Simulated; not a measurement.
# TiSe: response to strain

TiSe is deformed so: zz strain of -1 %. What stress and forces result, by LAPW, PAW and all-electron datasets made for the crystal?

Computed with an electronic-structure code (DFT PBEsol, scalar-relativistic, unless a step's input says otherwise).

## Step 1: The system as given

Symmetry: P6_3/mmc, No. 194, hexagonal system. Conventional cell: a = 3.559 Å, b = 3.559 Å, c = 6.220 Å, α = 90.00°, β = 90.00°, γ = 120.00°. Around Ti (site symmetry -3m) lie 6 Se at 2.58 Å. Around Se (site symmetry -6m2) lie 6 Ti at 2.58 Å.

Coordinates:

```cif
data_structure
_symmetry_space_group_name_H-M 'P6_3/mmc'
_symmetry_Int_Tables_number 194
_cell_length_a 3.5590
_cell_length_b 3.5590
_cell_length_c 6.2200
_cell_angle_alpha 90.000
_cell_angle_beta 90.000
_cell_angle_gamma 120.000
_cell_volume 68.23
loop_
_atom_site_label
_atom_site_type_symbol
_atom_site_symmetry_multiplicity
_atom_site_Wyckoff_symbol
_atom_site_fract_x
_atom_site_fract_y
_atom_site_fract_z
_atom_site_occupancy
Ti1 Ti 2 a 0.00000 0.00000 0.00000 1
Se1 Se 2 c 0.33333 0.66667 0.25000 1
```

The file gives the conventional cell by its symmetry; the runs use the cell typed in the input.

Atoms are numbered in the order of the input: Ti1, Ti2, Se3, Se4.

## Step 2: The deformed structure

Space group P6_3/mmc before, P6_3/mmc after.

## Step 3: Full-potential LAPW

input.yaml

```yaml
crystal:
  lattice:
    - [3.5589980895, 0.0, 0.0]
    - [-1.7794990448, 3.0821827575, 0.0]
    - [0.0, 0.0, 6.1578]
  atoms:
    - { symbol: Ti, position: [0.0, 0.0, 0.0] }
    - { symbol: Ti, position: [0.0, 0.0, 0.5] }
    - { symbol: Se, position: [0.3333333333, 0.6666666667, 0.25] }
    - { symbol: Se, position: [0.6666666667, 0.3333333333, 0.75] }
kpoints:
  mp_grid: { grid: [11, 11, 6] }
  band_path:
    path:
      - [0.0, 0.0, 0.0]
      - [0.5, 0.0, 0.0]
      - [0.3333333333, 0.3333333333, 0.0]
      - [0.0, 0.0, 0.0]
      - [0.0, 0.0, 0.5]
      - [0.5, 0.0, 0.5]
      - [0.3333333333, 0.3333333333, 0.5]
      - [0.0, 0.0, 0.5]
      - [0.5, 0.0, 0.5]
    npoints: 5
scf:
  occupations: { method: fermi_dirac, width: 0.05 }
hamiltonian:
  xc: pbesol
  pseudopotentials: { kind: all_electron, lapw: { basis_error: 0.0005 } }
output:
  forces: true
  stress: true
  eigenvalues: true
```

Command:

```sh
$ dft run input.yaml --threads 1 --pin off --max-ram 4096MiB --backend cpu --events-out ev --progress --plain --runs-dir out
```

The program printed, cut to the lines that bear on the results:

```text
LAPW: plane waves up to 8.749 Å⁻¹, error target 5.0e-4 eV per atom; small_component_spin mean_spin; Ti in spheres of 1.294 Å, 12 of its electrons in bands, Dirac shells []; Se in spheres of 1.274 Å, 24 of its electrons in bands, Dirac shells []
[...]
Pseudopotentials: kind: all_electron
Pseudopotential: Ti, LAPW, valence charge 12, Koelling and Harmon's equation, gaussian nucleus
Pseudopotential: Se, LAPW, valence charge 24, Koelling and Harmon's equation, gaussian nucleus
Functional definition: PBEsol
[...]
Crystal: 4 atoms, lattice volume = 67.548 Å³
Basis set: ecut = 291.6511563554579 eV, 749 PW (Γ), exchange–correlation at level 2
Bands: 44, of which v1, the nominal top of the filled ones, is band 36 counted from 1 (35 counted from 0)
Symmetry: 24 space group operations
Space group: P63/mmc (ITA 194), of the structure as read, at distance tolerance 4.1e-5 Å
k-points: 64 of 726
[...]
SCF iter   1: F=—  HF=-178581.468596 eV  |F-HF|=—  |Δ(HF+E_count)|=         —  Δρ=1.87e-2  dr2=2.91e-1  ethr=4.02e-4  ⟨swp⟩=2.7  Hψ=18631  notcnv=0
[...]
the basis was enlarged: its passes take 313.5 KiB over the memory plan, 1 of 1 planned eigensolver slots
[...]
SCF iter  10: F=-178581.317706 eV  HF=-178581.317706 eV  |F-HF|=4.65e-8  |Δ(HF+E_count)|=   5.31e-8  Δρ=7.24e-6  dr2=5.31e-8  ethr=3.99e-10  ⟨swp⟩=2.0  Hψ=8587  notcnv=0
[...]
NSCF: frozen V_eff on 41 k-points
SCF converged after 10 iterations
Free energy (F): -178581.317706 eV
[...]
E sigma→0 (E₀):  -178581.301731 eV
Entropy (-TS):   -0.031950 eV (-7.987 meV/atom)
Fermi energy:    15.418312 eV
[...]
--- Forces (eV/Å), atoms counted from 1 ---
  atom   1  Ti    -0.00000000    -0.00000000     0.00000000
  atom   2  Ti     0.00000000    -0.00000000     0.00000000
  atom   3  Se     0.00000000    -0.00000000     0.00000000
  atom   4  Se    -0.00000000     0.00000000     0.00000000
[...]
--- Stress (GPa, compression-positive) ---
       -2.527015       0.000000       0.000000
        0.000000      -2.527015      -0.000000
        0.000000      -0.000000       7.541882
  P = ⅓ Tr σ = 0.8293 GPa (8.293 kbar)
--- Band table (eV; the first three rows and the last of 64) ---
[...]
```

It took 85 s on 1 thread of Arm Neoverse V1, shared host; peak memory 0.68 GiB.

This run gives: pressure 0.83 GPa; no gap.

## Step 4: PAW with frozen cores

input.yaml

```yaml
crystal:
  lattice:
    - [3.5589980895, 0.0, 0.0]
    - [-1.7794990448, 3.0821827575, 0.0]
    - [0.0, 0.0, 6.1578]
  atoms:
    - { symbol: Ti, position: [0.0, 0.0, 0.0] }
    - { symbol: Ti, position: [0.0, 0.0, 0.5] }
    - { symbol: Se, position: [0.3333333333, 0.6666666667, 0.25] }
    - { symbol: Se, position: [0.6666666667, 0.3333333333, 0.75] }
kpoints:
  mp_grid: { grid: [11, 11, 6] }
scf:
  occupations: { method: fermi_dirac, width: 0.05 }
hamiltonian:
  xc: pbesol
  pseudopotentials: { kind: paw }
output:
  forces: true
  stress: true
  eigenvalues: true
  efg: { contact_densities: true }
```

Command:

```sh
$ dft run input.yaml --threads 1 --pin off --max-ram 4096MiB --backend cpu --events-out ev --progress --plain --runs-dir out
```

The program printed, cut to the lines that bear on the results:

```text
[...]
Pseudopotentials: kind: paw
Pseudopotential: Ti, paw, valence charge 12, recommended cutoff 420 eV (normal)
Pseudopotential: Se, paw, valence charge 16, recommended cutoff 420 eV (normal)
[... 1 set-up line as earlier in the session ...]
[...]
Crystal: 4 atoms, lattice volume = 67.548 Å³
Basis set: ecut = 420 eV, 1299 PW (Γ), exchange–correlation on 48×48×90 points (8 copies of the dense FFT grid, shifted against one another)
Bands: 34, of which v1, the nominal top of the filled ones, is band 28 counted from 1 (27 counted from 0)
[... 2 set-up lines as earlier in the session ...]
k-points: 64 of 726
[...]
SCF iter   1: F=—  HF=-15800.762571 eV  |F-HF|=—  |Δ(HF+E_count)|=         —  Δρ=5.93e-3  dr2=2.00e-2  ethr=1.77e-3  ⟨swp⟩=5.5  Hψ=8171  notcnv=0
[...]
--- Stress (GPa, compression-positive) ---
       -2.522671       0.000000       0.000000
       -0.000000      -2.522671      -0.000000
        0.000000      -0.000000       7.554795
  P = ⅓ Tr σ = 0.8365 GPa (8.365 kbar)
--- PAW observables at the nuclei: V_zz in 10²¹ V/m², potentials from the cell's mean, atoms counted from 1 ---
  atom   1  Ti V_zz =    -3.087875   η = 0.0000   by run symmetry: allowed
            electrostatic potential = -2531.894814 V   contact ρ = 56632.595680 e/Å³
  atom   2  Ti V_zz =    -3.087875   η = 0.0000   by run symmetry: allowed
            electrostatic potential = -2531.894814 V   contact ρ = 56632.595680 e/Å³
  atom   3  Se V_zz =    +1.154125   η = 0.0000   by run symmetry: allowed
            electrostatic potential = -4714.833580 V   contact ρ = 262383.121416 e/Å³
  atom   4  Se V_zz =    +1.154125   η = 0.0000   by run symmetry: allowed
            electrostatic potential = -4714.833580 V   contact ρ = 262383.121416 e/Å³
--- Band table (eV; the first three rows and the last of 64) ---
[...]
```

It took 10 s on 1 thread of Arm Neoverse V1, shared host; peak memory 0.45 GiB.

Result: pressure 0.84 GPa; no gap; Vzz Ti1 -3.09 (η = 0.00), Se3 1.15 (η = 0.00) (10²¹ V/m²).

## Step 5: All-electron PAW on datasets made for the crystal

Changes to input.yaml since step 4:

```diff
@@ -16,3 +16,3 @@
   xc: pbesol
-  pseudopotentials: { kind: paw }
+  pseudopotentials: { kind: all_electron, datasets: crystal }
 output:
```

Command:

```sh
$ dft run input.yaml --threads 1 --pin off --max-ram 4096MiB --backend cpu --events-out ev --progress --plain --runs-dir out
```

The program printed, cut to the lines that bear on the results:

```text
[...]
band count auto-derived: 21 (N_el = 20.0; filled up to band 10; 14 by the electrons, moments and atoms)
[...]
[... 1 set-up line as earlier in the session ...]
Pseudopotential: Ti, paw, valence charge 12, recommended cutoff 260 eV (normal), Koelling and Harmon's equation, gaussian nucleus
Pseudopotential: Se, paw, valence charge 16, recommended cutoff 260 eV (normal), Koelling and Harmon's equation, gaussian nucleus
[... 1 set-up line as earlier in the session ...]
[...]
Crystal: 4 atoms, lattice volume = 67.548 Å³
Basis set: ecut = 260 eV, 665 PW (Γ), exchange–correlation on 40×40×72 points (8 copies of the dense FFT grid, shifted against one another)
Bands: 21, of which v1, the nominal top of the filled ones, is band 10 counted from 1 (9 counted from 0)
[... 2 set-up lines as earlier in the session ...]
k-points: 64 of 726
[...]
--- PAW observables at the nuclei: V_zz in 10²¹ V/m², potentials from the cell's mean, atoms counted from 1 ---
  atom   1  Ti V_zz =    -3.083590   η = 0.0000   by run symmetry: allowed
            electrostatic potential = -2530.499243 V   contact ρ = 56679.524721 e/Å³
  atom   2  Ti V_zz =    -3.083590   η = 0.0000   by run symmetry: allowed
            electrostatic potential = -2530.499243 V   contact ρ = 56679.524721 e/Å³
  atom   3  Se V_zz =    +1.171338   η = 0.0000   by run symmetry: allowed
            electrostatic potential = -4713.150845 V   contact ρ = 262451.092728 e/Å³
  atom   4  Se V_zz =    +1.171338   η = 0.0000   by run symmetry: allowed
            electrostatic potential = -4713.150845 V   contact ρ = 262451.092728 e/Å³
--- Band table (eV; the first three rows and the last of 64) ---
  k-point 0: bands = ["-0.5045", "0.9625", "7.7193", "11.1062", "11.1062", "13.1614", "13.4850", "13.7204", "13.7204", "14.9128", "14.9128", "14.9678", "14.9678", "16.6337", "16.6337", "17.8887", "18.6125", "18.8416", "19.4925"]
[...]
```

Run time: 24 s. Hardware: 1 thread of Arm Neoverse V1, shared host; peak memory 0.73 GiB.

In short: pressure 0.83 GPa; no gap; Vzz Ti1 -3.08 (η = 0.00), Se3 1.17 (η = 0.00) (10²¹ V/m²).

## Step 6: Side by side

Stress (GPa, compression positive):

| method | xx | yy | zz | yz | xz | xy |
| --- | --- | --- | --- | --- | --- | --- |
| LAPW | -2.53 | -2.53 | 7.54 | 0.00 | 0.00 | 0.00 |
| PAW | -2.52 | -2.52 | 7.55 | 0.00 | 0.00 | 0.00 |
| crystal datasets | -2.53 | -2.53 | 7.54 | 0.00 | 0.00 | 0.00 |

| method | pressure (GPa) | Vzz Ti1 (10²¹ V/m²) | Vzz Se3 (10²¹ V/m²) | SCF cycles, by the record's count |
| --- | --- | --- | --- | --- |
| LAPW | 0.83 | – | – | 10 |
| PAW | 0.84 | -3.09 | 1.15 | 7 |
| crystal datasets | 0.83 | -3.08 | 1.17 | 9 |

## Step 7: What came out

| quantity | value |
| --- | --- |
| pressure | LAPW 0.83, PAW 0.84, crystal datasets 0.83 GPa |
| largest shear or deviatoric stress (LAPW) | 6.71 GPa |

The largest part of the stress beyond the pressure is 6.71 GPa in size, in the zz component; the atoms are carried along and not relaxed. No run of the undeformed cell stands beside it, so pressure and stress hold what the given cell had before the change, as far as its symmetry allows. PAW: stress within 0.02 GPa of LAPW. Crystal datasets: stress within 0.01 GPa of LAPW.
